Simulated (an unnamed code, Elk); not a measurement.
## Rb: Fourier components of the all-electron density

```xyz
2
Lattice="-2.3790 2.3790 8.4887 2.3790 -2.3790 8.4887 2.3790 2.3790 -8.4887" Properties=species:S:1:pos:R:3 pbc="T T T"
Rb    2.3790    0.0000    4.2443
Rb    0.0000    0.0000    8.4887
```

Atom numbers follow the list: Rb1, Rb2.

Structure from Materials Project entry mp-639736 (possibly hypothetical), not relaxed further.

All numbers below come from Elk 11.2.3 with local patches, DFT, PBE, all-electron APW+lo, Dirac cores, scalar-relativistic bands.

Settings: a Γ-centred 9×9×9 k mesh, Fermi–Dirac smearing of 0.0272 eV, R·Kmax = 8 on the mean sphere radius, lmax = 10, no spin polarisation; local orbitals for empty d or f shells were added to the species files; the unnamed code's LAPW agrees with Elk's plain run of this crystal in finding no gap (where the two part, Elk's levels and gaps are left out).

|F| is in electrons for the cell listed above (2 atoms), for atoms at rest (no thermal factor, no anomalous dispersion); h k l refer to that cell's reciprocal vectors, one member of each set of equal d and |F|.

**Question.** Which of the first 20 sets of reflections (by falling d) are absent or weaker than 0.005 e?

**Answer.** 1 1 -1, 0 0 1, 3 3 -3, 2 2 -1, 0 2 -2, 4 2 -2, 3 5 -4.

**Question.** List the first reflections with d and |F|.

**Answer.** 
```csv
h k l,count,d (Å),sin θ/λ (1/Å),F modulus (e)
1 1 -1,2,8.4887,0.059,0.00
1 0 -1,8,4.5815,0.109,47.36
2 2 -2,2,4.2443,0.118,66.19
2 1 -2,8,3.6418,0.137,45.60
0 0 1,4,3.3644,0.149,0.00
0 2 -1,8,3.1277,0.160,62.47
3 3 -3,2,2.8296,0.177,0.00
3 2 -3,8,2.7639,0.181,42.81
2 2 -1,8,2.6365,0.190,0.00
1 -1 1,4,2.3790,0.210,57.84
0 2 -2,8,2.2907,0.218,0.00
2 4 -3,8,2.1655,0.231,55.98
3 4 -4,8,2.1608,0.231,39.55
4 4 -4,2,2.1222,0.236,55.57
1 0 1,16,2.1113,0.237,39.21
3 1 -1,8,2.0752,0.241,55.10
2 1 0,16,1.9917,0.251,38.35
4 2 -2,8,1.8209,0.275,0.00
2 3 -4,16,1.8030,0.277,36.82
3 5 -4,8,1.7949,0.279,0.00
```

**Question.** What is F(000)?

**Answer.** The number of electrons in the cell, 74.

Wall time of the runs with 2 atoms in the input: unnamed code, 20 s on one thread (processor not recorded). Some hosts were shared, so the times are rough. The unnamed code was a development build.
